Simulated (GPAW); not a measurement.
Input of a GPAW 26.7.0 run:

File run.py:

```python
import numpy as np
from ase import Atoms
from ase.dft.bandgap import bandgap
from ase.io import write
from gpaw import GPAW, PW
from gpaw.response.df import DielectricFunction

atoms = Atoms(['Se', 'Mg'],
              cell=[[0.0, 2.9689276942, 2.9689276942],
                    [2.9689276942, 0.0, 2.9689276942],
                    [2.9689276942, 2.9689276942, 0.0]],
              scaled_positions=[[0.75, 0.75, 0.75],
                                [0.0, 0.0, 0.0]],
              pbc=True)

calc = GPAW(mode=PW(600),
            xc='PBE',
            kpts={'size': (6, 6, 6), 'gamma': True},
            occupations={'name': 'fermi-dirac', 'width': 0.001},
            nbands=16,
            convergence={'density': 1e-06},
            maxiter=150,
            txt='gpaw.txt')
atoms.calc = calc
energy = atoms.get_potential_energy()
calc.write('gs.gpw')
write('result.traj', atoms)
print(f'Energy: {energy:.6f} eV')
print('Fermi level:', round(calc.get_fermi_level(), 4), 'eV')
print(f'Gap: {bandgap(calc)[0]:.4f} eV, direct: {bandgap(calc, direct=True)[0]:.4f} eV')

for size in [(14, 14, 14), (20, 20, 20)]:
    name = 'x'.join(str(n) for n in size)
    dense = calc.fixed_density(kpts={'size': size, 'gamma': True},
                               nbands=34, convergence={'bands': 28, 'eigenstates': 1e-7},
                               update_fermi_level=True, txt=f'dense-{name}.txt')
    dense.write(f'{name}.gpw', mode='all')
    df = DielectricFunction(f'{name}.gpw', frequencies=np.array([0.0]), hilbert=False, eta=0.001,
                            ecut=80, nbands=28, intraband=False, txt=f'df-{name}.txt')
    for xc in ['RPA', 'Bootstrap', 'LR0.1']:
        for direction in ['x', 'y', 'z', [0, 1, 1], [1, 0, 1], [1, 1, 0]]:
            e0, e = df.get_macroscopic_dielectric_constant(xc=xc, direction=direction)
            print(f'{name} {xc} {direction}: {e0:.4f} without, {e:.4f} with local fields')
```

Potentials or basis: GPAW PAW data sets (gpaw-data 1.2.1), pw.

Launch:

```bash
$ OMP_NUM_THREADS=1 python run.py
```

**Question.** What does it give for the electronic dielectric tensor (diagonal)?

**Answer.** 4.21.

**Question.** What does it give for the band gap on the k mesh?

**Answer.** 2.68 eV, direct.

Electronic dielectric tensor:
```
4.21 0.00 0.00
0.00 4.21 0.00
0.00 0.00 4.21
```

Caveat: the long-wavelength limit can be off by a per cent or two. A k mesh can miss the band edges.

Run time: the GPAW run behind this (2 atoms in its input) needed 6.6 min on one thread of AMD EPYC 7R43 (Zen 3). The host was shared with other jobs, which can slow a run.
